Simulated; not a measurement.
# CsBr: a single-point run

Aim: a sound single-point run of CsBr. The structure is shown as the input types it.

The COD entry's cell or inner coordinates are ideal or old and differ from later refinements, so a difference from it is no clean test against experiment.

Computed with an electronic-structure code (DFT, r2SCAN, PAW with the program's default frozen-core files, scalar-relativistic; levels and slopes on a fine mesh, independent-particle optical spectra, unless a step's input says otherwise).

1 further run of the same task is left out (it didn't finish).

## (1) Starting point

Symmetry: Pm-3m, No. 221, cubic system. Conventional cell: a = 4.323 Å, b = 4.323 Å, c = 4.323 Å, α = 90.00°, β = 90.00°, γ = 90.00°. Around Cs (site symmetry m-3m) lie 8 Br at 3.74 Å. Br (site symmetry m-3m) has 8 Cs at 3.74 Å as nearest neighbours.

As a file:

```cif
data_structure
_symmetry_space_group_name_H-M 'Pm-3m'
_symmetry_Int_Tables_number 221
_cell_length_a 4.3226
_cell_length_b 4.3226
_cell_length_c 4.3226
_cell_angle_alpha 90.000
_cell_angle_beta 90.000
_cell_angle_gamma 90.000
_cell_volume 80.77
loop_
_atom_site_label
_atom_site_type_symbol
_atom_site_symmetry_multiplicity
_atom_site_Wyckoff_symbol
_atom_site_fract_x
_atom_site_fract_y
_atom_site_fract_z
_atom_site_occupancy
Cs1 Cs 1 a 0.00000 0.00000 0.00000 1
Br1 Br 1 b 0.50000 0.50000 0.50000 1
```

## (2) Input and run

input.yaml

```yaml
crystal:
  lattice:
    - [4.32259210584, 0.0, 0.0]
    - [0.0, 4.32259210584, 0.0]
    - [0.0, 0.0, 4.32259210584]
  atoms:
    - { symbol: Cs, position: [0.0, 0.0, 0.0] }
    - { symbol: Br, position: [0.5, 0.5, 0.5] }
kpoints:
  mp_grid: { grid: [6, 6, 6] }
scf:
  occupations: { method: fixed }
  convergence: { dr2_threshold: 1.0e-14 }
  max_iter: 80
hamiltonian:
  xc: r2scan
  pseudopotentials: { kind: paw }
output:
  forces: true
  stress: true
  eigenvalues: true
  eigenstates:
    nscf_kmesh: { grid: [10, 10, 10] }
    de_dk: true
    e_range: [-9, 15.19308321654]
  optics:
    e_range: [0, 30]
    de: 0.2
    sigma: 0.2
    bands: { spectra_wanted_up_to: 30 }
    nscf_kmesh: { grid: [10, 10, 10] }
checkpoint:
  write: ck
  write_wavefunctions: false
```

Started as:

```bash
$ dft run input.yaml --threads 1 --pin off --max-ram 3072MiB --backend cpu --events-out ev --progress --plain --runs-dir out
```

What happens when this is run?

The program finished normally. That alone doesn't make the input a sound one.

Look at the input: scf.convergence.dr2_threshold is 1.0e-14. The risk: threshold needlessly tight. Once met, so tight a threshold does no harm; it costs cycles.

To check: delete scf.convergence.dr2_threshold (the default then holds).

Of two timed runs behind this (inputs of 2 atoms), the shorter needed 1.8 min of wall time and the longer 2 min, on one thread of Arm Neoverse V1. For example: r2SCAN band structure, 1.8 min. The hosts were shared with other jobs. The program was a development build.
